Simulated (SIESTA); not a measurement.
Runs of SIESTA 5.4.2 on NiPt. The structure is tetragonal, space group P4/mmm (No. 123). Conventional cell: a = 2.710 Å, b = 2.710 Å, c = 3.578 Å, α = 90.00°, β = 90.00°, γ = 90.00°. Pt (site symmetry 4/mmm) is surrounded by 8 Ni at 2.62 Å and 4 Pt at 2.71 Å. Around Ni (site symmetry 4/mmm) lie 8 Pt at 2.62 Å and 4 Ni at 2.71 Å. The cell comes from a database or a generator and needn't be the stable form of this composition.

| task | level | potentials or basis | k mesh | gap on the mesh (eV) | pressure (GPa) | moment (μB) | V0 of scaled cells (Å³/atom) | B0 (GPa) |
| --- | --- | --- | --- | --- | --- | --- | --- | --- |
| band structure | LDA | PseudoDojo 0.4 standard (LDA files), DZP (energy shift 0.003 Ry; two zetas on semicore shells) | 10 × 10 × 8 | none | -10.9 | 1.07 | - | - |
| equation of state | PBEsol | PseudoDojo 0.4 standard (PBEsol files), DZP (energy shift 0.003 Ry; two zetas on semicore shells) | 10 × 10 × 8 | - | - | - | 12.91 | (c) |
| band structure | PBEsol | PseudoDojo 0.4 standard (PBEsol files), DZP (energy shift 0.003 Ry; two zetas on semicore shells) | 10 × 10 × 8 | none | (b) | 1.14 | - | - |
| equation of state | PBEsol | PseudoDojo 0.4 standard (PBEsol files), DZP (energy shift 0.003 Ry; two zetas on semicore shells) | 8 × 8 × 6 | - | - | - | 12.91 | (a) |
| equation of state | LDA | PseudoDojo 0.4 standard (LDA files), DZP (energy shift 0.003 Ry; two zetas on semicore shells) | 8 × 8 × 6 | - | - | - | 12.58 | 279 |

Alike in all rows: spin collinear, ferromagnetic start; cell as given; smearing fermi-dirac 0.05 eV; grid cutoff 800 Ry; energy shift 0.003 Ry.

Problem. Estimate the missing entries.

Solution. (a) 264; (b) -4.6; (c) 265.

Caveats: short orbitals over semicore shells can move pressures by several GPa; the basis of atomic orbitals isn't converged, which shifts pressures, moduli and gaps; the cell was scaled at fixed shape and fractional positions, which overstates the stiffness of a crystal with free parameters, most of all of layers and chains (some runs).

A k mesh can miss the band edges, and the runs leave out spin-orbit coupling on Pt.

A gap of «none» marks a metal or a gap under the smearing width.

Not every run made on this cell is shown here.

Wall times with 2 atoms in the input: LDA band structure, 1.8 min; PBEsol band structure, 2.2 min; LDA equation of state, 9.4 min; PBEsol equation of state (2 runs), 10 to 16 min each. They ran on one thread of AMD EPYC 7R43 (Zen 3) or Arm Neoverse V2. Each time covers all that its run computed. The hosts were shared, so the times are rough.
